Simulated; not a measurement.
# CdCl2: response to strain

Aim: deform CdCl2 (zz strain of +1 %) and compute stress, forces and field gradients with LAPW, PAW and all-electron datasets made for the crystal.

Program: an electronic-structure code. Level of theory: DFT PBEsol, scalar-relativistic. These are calculated values, not measurements.

### 1 The starting structure

Symmetry: R-3m, No. 166, trigonal system. The conventional cell has a = 3.853 Å, b = 3.853 Å, c = 17.458 Å, α = 90.00°, β = 90.00°, γ = 120.00°. Cd (site symmetry -3m) has 6 Cl at 2.66 Å as nearest neighbours. Cl (site symmetry 3m) is surrounded by 3 Cd at 2.66 Å.

Coordinates:

```xyz
3
Lattice="1.9267 1.1124 5.8192 -1.9267 1.1124 5.8192 0.0000 -2.2248 5.8192" Properties=species:S:1:pos:R:3 pbc="T T T"
Cd    0.0000    0.0000    0.0000
Cl    0.0000    0.0000   13.0932
Cl    0.0000    0.0000    4.3644
```

Atoms are numbered in the order of the input: Cd1, Cl2, Cl3.

### 2 After the deformation

Space group R-3m before, R-3m after.

### 3 Full-potential LAPW

Input file input.yaml:

```yaml
crystal:
  lattice:
    - [1.9267278752, 1.1123968574, 5.8774031755]
    - [-1.9267278752, 1.1123968574, 5.8774031755]
    - [0.0, -2.2247937148, 5.8774031755]
  atoms:
    - { symbol: Cd, position: [0.0, 0.0, 0.0] }
    - { symbol: Cl, position: [0.75, 0.75, 0.75] }
    - { symbol: Cl, position: [0.25, 0.25, 0.25] }
kpoints:
  mp_grid: { grid: [8, 8, 8] }
  band_path:
    path:
      - [0.0, 0.0, 0.0]
      - [0.5, 0.5, 0.5]
      - [0.8094520709, 0.1905479291, 0.5]
      - [0.5, -0.1905479291, 0.1905479291]
      - [0.5, 0.0, 0.0]
      - [0.0, 0.0, 0.0]
      - [0.3452739645, -0.3452739645, 0.0]
      - [0.6547260355, 0.0, 0.3452739645]
      - [0.5, 0.0, 0.5]
    npoints: 5
scf:
  occupations: { method: fermi_dirac, width: 0.02 }
hamiltonian:
  xc: pbesol
  pseudopotentials: { kind: all_electron, lapw: { basis_error: 0.001 } }
output:
  forces: true
  stress: true
  eigenvalues: true
```

Command:

```
> dft run input.yaml --threads 1 --pin off --max-ram 4096MiB --backend cpu --events-out ev --progress --plain --runs-dir out
```

The program printed (excerpt; [...] marks lines left out):

```text
LAPW: plane waves up to 7.746 Å⁻¹, error target 1.0e-3 eV per atom; small_component_spin mean_spin; Cl in spheres of 1.190 Å, 15 of its electrons in bands, Dirac shells []; Cd in spheres of 1.476 Å, 20 of its electrons in bands, Dirac shells []
[...]
Pseudopotentials: kind: all_electron
Pseudopotential: Cd, LAPW, valence charge 20, Koelling and Harmon's equation, gaussian nucleus
Pseudopotential: Cl, LAPW, valence charge 15, Koelling and Harmon's equation, gaussian nucleus
Functional definition: PBEsol
[...]
Crystal: 3 atoms, lattice volume = 75.582 Å³
Basis set: ecut = 228.59850259323457 eV, 585 PW (Γ), FFT grids on a1−a3, a2−a3, a3, exchange–correlation at level 2
Bands: 30, of which v1, the nominal top of the filled ones, is band 25 counted from 1 (24 counted from 0)
Symmetry: 12 space group operations
Space group: R-3m (ITA 166), of the structure as read, at distance tolerance 4.2e-5 Å
k-points: 65 of 512
[...]
SCF iter   1: F=—  HF=-177247.624671 eV  |F-HF|=—  |Δ(HF+E_count)|=         —  Δρ=2.86e-2  dr2=1.48e0  ethr=2.97e-3  ⟨swp⟩=2.0  Hψ=13046  notcnv=0
[...]
the basis was enlarged: its passes take 883.6 KiB over the memory plan, 1 of 1 planned eigensolver slots
[...]
SCF iter   9: F=-177247.009834 eV  HF=-177247.009834 eV  |F-HF|=3.52e-8  |Δ(HF+E_count)|=   2.87e-7  Δρ=3.27e-6  dr2=1.73e-8  ethr=3.31e-10  ⟨swp⟩=3.0  Hψ=6014  notcnv=0
[...]
NSCF: frozen V_eff on 41 k-points
SCF converged after 9 iterations
Free energy (F): -177247.009834 eV
[...]
E sigma→0 (E₀):  -177247.009834 eV
Fermi energy:    6.047963 eV
[...]
--- Forces (eV/Å), atoms counted from 1 ---
  atom   1  Cd    -0.00000000     0.00000000    -0.00000000
  atom   2  Cl     0.00000000     0.00000000    -0.39607843
  atom   3  Cl     0.00000000     0.00000000     0.39607843
[...]
--- Stress (GPa, compression-positive) ---
       -1.871763       0.000000       0.000000
        0.000000      -1.871763       0.000000
        0.000000       0.000000      -1.745216
  P = ⅓ Tr σ = -1.8296 GPa (-18.296 kbar)
--- Band table (eV; the first three rows and the last of 65) ---
[...]
```

Wall time 38 s (1 thread of Arm Neoverse V1, shared host); peak memory 0.46 GiB.

Read from it: pressure -1.83 GPa; gap 3.26 eV, indirect from F to Γ; largest force 0.396 eV/Å.

### 4 Frozen-core PAW

Input file input.yaml:

```yaml
crystal:
  lattice:
    - [1.9267278752, 1.1123968574, 5.8774031755]
    - [-1.9267278752, 1.1123968574, 5.8774031755]
    - [0.0, -2.2247937148, 5.8774031755]
  atoms:
    - { symbol: Cd, position: [0.0, 0.0, 0.0] }
    - { symbol: Cl, position: [0.75, 0.75, 0.75] }
    - { symbol: Cl, position: [0.25, 0.25, 0.25] }
kpoints:
  mp_grid: { grid: [8, 8, 8] }
scf:
  occupations: { method: fermi_dirac, width: 0.02 }
hamiltonian:
  xc: pbesol
  pseudopotentials: { kind: paw }
output:
  forces: true
  stress: true
  eigenvalues: true
  efg: { contact_densities: true }
  write_density: true
  write_potential: true
  elf: true
  volumetric_format: npy
```

Command:

```
> dft run input.yaml --threads 1 --pin off --max-ram 4096MiB --backend cpu --events-out ev --progress --plain --runs-dir out
```

The program printed:

```text
basis.fft_grid_basis auto: the FFT boxes are laid along the combinations [[1, -1, 0], [0, 1, 0], [0, -1, 1]] of the cell's own vectors, 3.853, 6.284 and 3.853 Å long. The dense box has 27×45×27 points. Along the cell's own vectors, as sized, it would have 45×45×45, 2.78 times as many. Of the 12 symmetry operations that the crystal satisfies within crystal.symmetry.tolerance (time reversal apart; of a slab, those that keep its plane) the dense box along the cell's own vectors carries 12, and the one as laid loses 8 of those. basis.fft_grid_basis: typed keeps the cell's own vectors: state it where this run's energies or levels are differenced outside the engine with another run's, or held beside a run that keeps those vectors. Those combinations have planes normal to reciprocal vector 3, as the cell's own vectors have. Each planar average written beside output.write_density, output.write_potential has a row for each plane of the box: 27. The volumetric files lie along those combinations, not along the cell's own vectors: a cube or XSF file states them, and fields.json those of NumPy files.
Cd: output.efg is read without spin–orbit coupling, which moves field gradients at and beside such atoms by some per cent and up to a factor of two; PAW files take it under magnetization.noncollinear and magnetization.spin_orbit
Engine: dft
Pseudopotentials: kind: paw
Pseudopotential: Cd, paw, valence charge 20, recommended cutoff 420 eV (normal)
Pseudopotential: Cl, paw, valence charge 7, recommended cutoff 420 eV (normal)
[... 1 set-up line as earlier in the session ...]
  exchange = pbesol_x
  correlation = pbesol_c
Crystal: 3 atoms, lattice volume = 75.582 Å³
Basis set: ecut = 420 eV, 1471 PW (Γ), FFT grids on a1−a2, a2, −a2+a3, exchange–correlation on 54×90×54 points (8 copies of the dense FFT grid, shifted against one another)
Bands: 21, of which v1, the nominal top of the filled ones, is band 17 counted from 1 (16 counted from 0)
[... 2 set-up lines as earlier in the session ...]
k-points: 65 of 512
Non-local potential: Cd, projectors of the file, l = 0: 3, l = 1: 2, l = 2: 2, l = 3: 1
Non-local potential: Cl, projectors of the file, l = 0: 2, l = 1: 2, l = 2: 2
PAW form: soft (Blöchl's): semilocal exchange-correlation on the pseudo side does not see the compensation charge
PAW frozen core: Cd, regenerated for the run's functional, and the local potential with it (the file was generated under x = pbe(κ = 0.804, μ = 0.2195149727645171), c = pbe(β = 0.06672455060314922))
PAW frozen core: Cl, regenerated for the run's functional, and the local potential with it (the file was generated under x = pbe(κ = 0.804, μ = 0.2195149727645171), c = pbe(β = 0.06672455060314922))
PAW one-centre angular grid: Cd, 590 points (default); XC on 64 Gauss nodes
PAW one-centre angular grid: Cl, 110 points (default); XC on 64 Gauss nodes
Initial density: superposition of atomic densities (neutral atoms: chi_scale 0, normalization atom), corrected by the library's trained network
Initial wavefunctions: pseudopotential atomic-orbital guess
Functional: x = pbesol(κ = 0.804, μ = 0.12345679012345678), c = pbesol(β = 0.046)
SCF iter   1: F=—  HF=-10308.917539 eV  |F-HF|=—  |Δ(HF+E_count)|=         —  Δρ=5.11e-3  dr2=2.57e-2  ethr=1.77e-3  ⟨swp⟩=6.1  Hψ=6307  notcnv=0
preconditioner: auto → Resta (q_TF=auto, 2.388 Å⁻¹)  ε∞=4.1  [insulator: Δε(μ)=3.190 eV  Ē_g=12.449 eV  σ=0.020 eV  W_gap=1.00  n_scr=22 (ndim 8)  ℏωp=21.8 eV  f_vac=0.126  D(μ)=0.00/eV (n_scr^D=0)  ε∞_Penn≈4.1]
SCF iter   2: F=—  HF=-10308.910754 eV  |F-HF|=—  |Δ(HF+E_count)|=   6.79e-3  Δρ=1.90e-3  dr2=3.71e-3  ethr=7.55e-5  ⟨swp⟩=2.8  Hψ=2845  notcnv=0
SCF iter   3: F=—  HF=-10308.909876 eV  |F-HF|=—  |Δ(HF+E_count)|=   8.77e-4  Δρ=4.73e-4  dr2=1.19e-4  ethr=1.09e-5  ⟨swp⟩=2.0  Hψ=2054  notcnv=0
SCF iter   4: F=—  HF=-10308.909919 eV  |F-HF|=—  |Δ(HF+E_count)|=   4.30e-5  Δρ=1.72e-4  dr2=2.20e-5  ethr=3.49e-7  ⟨swp⟩=2.4  Hψ=2150  notcnv=0
SCF iter   5: F=—  HF=-10308.909925 eV  |F-HF|=—  |Δ(HF+E_count)|=   6.32e-6  Δρ=3.79e-5  dr2=1.19e-6  ethr=6.48e-8  ⟨swp⟩=2.0  Hψ=2077  notcnv=0
SCF iter   6: F=—  HF=-10308.909928 eV  |F-HF|=—  |Δ(HF+E_count)|=   2.08e-6  Δρ=9.73e-6  dr2=1.31e-7  ethr=2.94e-10  ⟨swp⟩=10.6  Hψ=10168  notcnv=0
SCF iter   7: F=-10308.909928 eV  HF=-10308.909928 eV  |F-HF|=4.60e-9  |Δ(HF+E_count)|=   5.82e-8  Δρ=2.35e-6  dr2=6.48e-9  ethr=2.94e-10  ⟨swp⟩=8.7  Hψ=8309  notcnv=0
SCF 1 converged in 7 iterations: F = -10308.909928 eV  dr2 = 6.48e-9
SCF converged after 7 iterations
Free energy (F): -10308.909928 eV
Harris-Foulkes:  -10308.909928 eV  (|F-HF|=4.60e-9)
Internal energy: -10308.909928 eV  (E = F + TS)
E sigma→0 (E₀):  -10308.909928 eV
Fermi energy:    5.343230 eV
--- Per-component energies (eV) ---
  E_band       = -573.582572
  E_kinetic    = 824.392557
  E_local      = -5011.561744  (includes V_loc(G=0)·N_el)
  E_nonlocal   = 96.502300
  E_hartree    = 2257.659678
  E_xc         = -385.445491
  E_vxc        = -461.175011  (∫ρ·V_xc dr)
  E_paw        = -5299.179345  (= ΣΔE_a)
  E_vpaw       = -537.064792  (= ΣTr[D̂ρ^β])
  E_aug_tail   = 0.000199  (compensation charges beyond the density's cutoff)
  E_ewald      = -2791.776906
  E_core_change = 0.498824  (= ΣΔE_core)
  E_smearing   = -0.000000  (= −TS)
  E_closure    = 0.000000  (closes the sum)
  Σ components = -10308.909928   (vs F -10308.909928, Δ=0.00e0)
--- Forces (eV/Å), atoms counted from 1 ---
  atom   1  Cd    -0.00000000     0.00000000     0.00000000
  atom   2  Cl     0.00000000     0.00000000    -0.39760854
  atom   3  Cl     0.00000000    -0.00000000     0.39760854
  max |Σ_I F_I| component: 9.25e-18 eV/Å
--- Stress (GPa, compression-positive) ---
       -1.881621       0.000000       0.000000
        0.000000      -1.881621       0.000000
        0.000000       0.000000      -1.755917
  P = ⅓ Tr σ = -1.8397 GPa (-18.397 kbar)
--- PAW observables at the nuclei: V_zz in 10²¹ V/m², potentials from the cell's mean, atoms counted from 1 ---
  atom   1  Cd V_zz =    +1.537320   η = 0.0000   by run symmetry: allowed
            electrostatic potential = -7701.775285 V   contact ρ = 1034339.204900 e/Å³
  atom   2  Cl V_zz =    -2.580134   η = 0.0000   by run symmetry: allowed
            electrostatic potential = -1774.678463 V   contact ρ = 24019.627414 e/Å³
  atom   3  Cl V_zz =    -2.580134   η = 0.0000   by run symmetry: allowed
            electrostatic potential = -1774.678463 V   contact ρ = 24019.627414 e/Å³
--- Band table (eV; the first three rows and the last of 65) ---
  k-point 0: bands = ["-96.3676", "-57.4815", "-57.4805", "-57.4805", "-9.9948", "-9.2923", "-2.8146", "-2.8146", "-2.6702", "-2.4186", "-2.4186", "0.6127", "3.0851", "3.0851", "3.4703", "3.4848", "3.4848", "6.9396", "9.7015", "12.6162", "12.6162"]
  k-point 1: bands = ["-96.3676", "-57.4815", "-57.4807", "-57.4806", "-9.9262", "-9.2964", "-2.7858", "-2.7703", "-2.6262", "-2.4327", "-2.4204", "0.6503", "2.6257", "2.9798", "3.0794", "3.4491", "3.5256", "7.4634", "10.2068", "11.9240", "12.8431"]
  k-point 2: bands = ["-96.3675", "-57.4814", "-57.4812", "-57.4807", "-9.7510", "-9.3083", "-2.7346", "-2.6884", "-2.5014", "-2.4618", "-2.4007", "0.7052", "1.9016", "2.3904", "2.7068", "3.3910", "3.4156", "8.2800", "10.8279", "11.7709", "13.2757"]
  k-point 64: bands = ["-96.3676", "-57.4815", "-57.4805", "-57.4805", "-9.8183", "-9.5054", "-2.8112", "-2.8112", "-2.6156", "-2.4182", "-2.4182", "1.1827", "2.3261", "2.9528", "2.9528", "3.6082", "3.6082", "8.0719", "9.7294", "12.9185", "12.9185"]
```

Run time: 9.8 s. Hardware: 1 thread of Arm Neoverse V1, shared host; peak memory 0.42 GiB.

In short: pressure -1.84 GPa; gap on the k mesh 3.25 eV; largest force 0.398 eV/Å; Vzz Cd1 1.54 (η = 0.00), Cl2 -2.58 (η = 0.00) (10²¹ V/m²).

The fields are shown in the conventional cell of this run's space group, carried over from its grid by interpolation.

Density in a lattice plane of the grid's cell (edges 3.85 and 17.63 Å, at 0.000 of the third edge), which holds Cd and Cl.

Values in e/Å³, 12 rows by 6 columns:
```
 0.08  0.08  0.19  0.33  0.19  0.08
 0.08  0.05  0.02  0.02  0.02  0.05
-0.06  1.53  0.20  0.05  0.20  1.53
 0.11  0.10  0.17  0.32  0.17  0.10
 0.02  0.04  0.19  0.38  0.19  0.04
 0.00  0.01  0.02  0.03  0.02  0.01
 0.02  0.04  0.19  0.38  0.19  0.04
 0.11  0.10  0.17  0.32  0.17  0.10
-0.06  1.53  0.20  0.05  0.20  1.53
 0.08  0.05  0.02  0.02  0.02  0.05
 0.08  0.08  0.19  0.33  0.19  0.08
26.58  5.08  0.18  0.07  0.18  5.08
```
Columns run along the first of these edges and rows up along the second, over one cell in 6 and 12 even steps from the bottom left corner. Atoms in the plane (fractional): Cd at (0.00, 0.00), Cl at (0.00, 0.75), Cl at (0.00, 0.25).

ELF in the same plane.

Ten even steps from '0' (0.00) to '9' (0.92):
```
313621
006860
000200
982028
296069
871117
001110
005750
005750
000000
005750
005750
001110
871117
296069
982028
000200
006860
312631
951015
```
Columns run along the first of these edges and rows up along the second, over one cell in 6 and 20 even steps from the bottom left corner. Atoms in the plane (fractional): Cd at (0.00, 0.00), Cl at (0.00, 0.75), Cl at (0.00, 0.25).

Both are smooth fields of the valence electrons: close to the nuclei they are not physical.

Outside the cores ELF peaks at 0.90 in the shell around Cl, 0.9 Å from Cl.

### 5 Datasets made for this crystal

input.yaml: that of step 4 with these lines changed.

```diff
@@ -15,3 +15,3 @@
   xc: pbesol
-  pseudopotentials: { kind: paw }
+  pseudopotentials: { kind: all_electron, datasets: crystal }
 output:
@@ -21,5 +21 @@
   efg: { contact_densities: true }
-  write_density: true
-  write_potential: true
-  elf: true
-  volumetric_format: npy
```

Command:

```
> dft run input.yaml --threads 1 --pin off --max-ram 4096MiB --backend cpu --events-out ev --progress --plain --runs-dir out
```

The program printed (excerpt; [...] marks lines left out):

```text
[...]
Cd: output.efg is read without spin–orbit coupling, which moves field gradients at and beside such atoms by some per cent and up to a factor of two; PAW files take it under magnetization.noncollinear and magnetization.spin_orbit
[...]
[... 1 set-up line as earlier in the session ...]
Pseudopotential: Cd, paw, valence charge 20, recommended cutoff 260 eV (normal), Koelling and Harmon's equation, gaussian nucleus
Pseudopotential: Cl, paw, valence charge 7, recommended cutoff 260 eV (normal), Koelling and Harmon's equation, gaussian nucleus
[... 1 set-up line as earlier in the session ...]
[...]
Crystal: 3 atoms, lattice volume = 75.582 Å³
Basis set: ecut = 260 eV, 711 PW (Γ), FFT grids on a1−a3, a2−a3, a3, exchange–correlation on 48×48×72 points (8 copies of the dense FFT grid, shifted against one another)
Bands: 17, of which v1, the nominal top of the filled ones, is band 13 counted from 1 (12 counted from 0)
[...]
       -1.871662       0.000000       0.000000
        0.000000      -1.871662       0.000000
        0.000000      -0.000000      -1.744124
  P = ⅓ Tr σ = -1.8291 GPa (-18.291 kbar)
  It holds what live shells' own plane waves past their cutoff add
--- PAW observables at the nuclei: V_zz in 10²¹ V/m², potentials from the cell's mean, atoms counted from 1 ---
  atom   1  Cd V_zz =    +1.555921   η = 0.0000   by run symmetry: allowed
            electrostatic potential = -7699.751216 V   contact ρ = 1034309.596314 e/Å³
  atom   2  Cl V_zz =    -2.562372   η = 0.0000   by run symmetry: allowed
            electrostatic potential = -1773.262597 V   contact ρ = 24044.256656 e/Å³
  atom   3  Cl V_zz =    -2.562372   η = 0.0000   by run symmetry: allowed
            electrostatic potential = -1773.262597 V   contact ρ = 24044.256656 e/Å³
--- Band table (eV; the first three rows and the last of 65) ---
  k-point 0: bands = ["-9.2896", "-8.5874", "-2.1150", "-2.1150", "-1.9704", "-1.7192", "-1.7192", "1.3146", "3.7882", "3.7882", "4.1724", "4.1876", "4.1876", "7.6459", "10.4055"]
[...]
```

It took 14 s on 1 thread of Arm Neoverse V1, shared host; peak memory 0.64 GiB.

In short: pressure -1.83 GPa; gap on the k mesh 3.26 eV; largest force 0.396 eV/Å; Vzz Cd1 1.56 (η = 0.00), Cl2 -2.56 (η = 0.00) (10²¹ V/m²).

### 6 Stress and forces compared

Stress (GPa, compression positive):

```
          method     xx     yy     zz    yz    xz    xy
            LAPW  -1.87  -1.87  -1.75  0.00  0.00  0.00
             PAW  -1.88  -1.88  -1.76  0.00  0.00  0.00
crystal datasets  -1.87  -1.87  -1.74  0.00  0.00  0.00
```

Forces (eV/Å):

```
atom  LAPW x  LAPW y  LAPW z  PAW x  PAW y   PAW z  crystal datasets x  crystal datasets y  crystal datasets z
 Cd1   0.000   0.000   0.000  0.000  0.000   0.000               0.000               0.000               0.000
 Cl2   0.000   0.000  -0.396  0.000  0.000  -0.398               0.000               0.000              -0.396
 Cl3   0.000   0.000   0.396  0.000  0.000   0.398               0.000               0.000               0.396
```

| method | pressure (GPa) | gap on the k mesh (eV) | largest force (eV/Å) | Vzz Cd1 (10²¹ V/m²) | Vzz Cl2 (10²¹ V/m²) | SCF cycles, all passes |
| --- | --- | --- | --- | --- | --- | --- |
| LAPW | -1.83 | 3.26 | 0.396 | – | – | 9 |
| PAW | -1.84 | 3.25 | 0.398 | 1.54 | -2.58 | 7 |
| crystal datasets | -1.83 | 3.26 | 0.396 | 1.56 | -2.56 | 9 |

### 7 What came out

| quantity | value |
| --- | --- |
| pressure | LAPW -1.83, PAW -1.84, crystal datasets -1.83 GPa |
| largest shear or deviatoric stress (LAPW) | 0.08 GPa |

The largest part of the stress beyond the pressure is 0.08 GPa in size, in the zz component; the atoms are carried along and not relaxed. No run of the undeformed cell stands beside it, so the pressure holds what the given cell had before the change. PAW: stress within 0.01 GPa of LAPW, forces within 2 meV/Å. Crystal datasets: stress within 0.01 GPa of LAPW, forces within 1 meV/Å.
